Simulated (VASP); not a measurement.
A run of VASP 6.6.1 is set up as follows.

Contents of INCAR:

```
SYSTEM = GeSe
PREC = Accurate
ENCUT = 520
EDIFF = 1E-6
ISMEAR = 0
SIGMA = 0.01
LREAL = .FALSE.
LASPH = .TRUE.
NELM = 100
ALGO = Normal
ISIF = 2
LWAVE = .FALSE.
LCHARG = .FALSE.
GGA = PE
NBANDS = 17
```

Contents of KPOINTS:

```
Automatic mesh
0
G
  5 5 5
  0 0 0
```

File POSCAR:

```
GeSe
1.0
    0.0000000000      2.8084540000      2.8084540000
    2.8084540000      0.0000000000      2.8084540000
    2.8084540000      2.8084540000      0.0000000000
Ge Se
1 1
Direct
    0.0000000000      0.0000000000      0.0000000000
    0.5000000000      0.5000000000      0.5000000000
```

Potentials or basis: VASP PAW PBE potentials, release 64 (Ge_d, Se).

Command:

```console
$ cat potpaw_PBE.64/Ge_d/POTCAR potpaw_PBE.64/Se/POTCAR > POTCAR
$ mpirun -np 1 vasp_std > vasp.out
```

Problem. What does it give for the pressure?

Solution. 1.4 GPa.

The PBE single point behind this (2 atoms in its input) took 6 s on one MPI rank of Intel Xeon 6975P-C (Granite Rapids). The host was shared with other jobs.
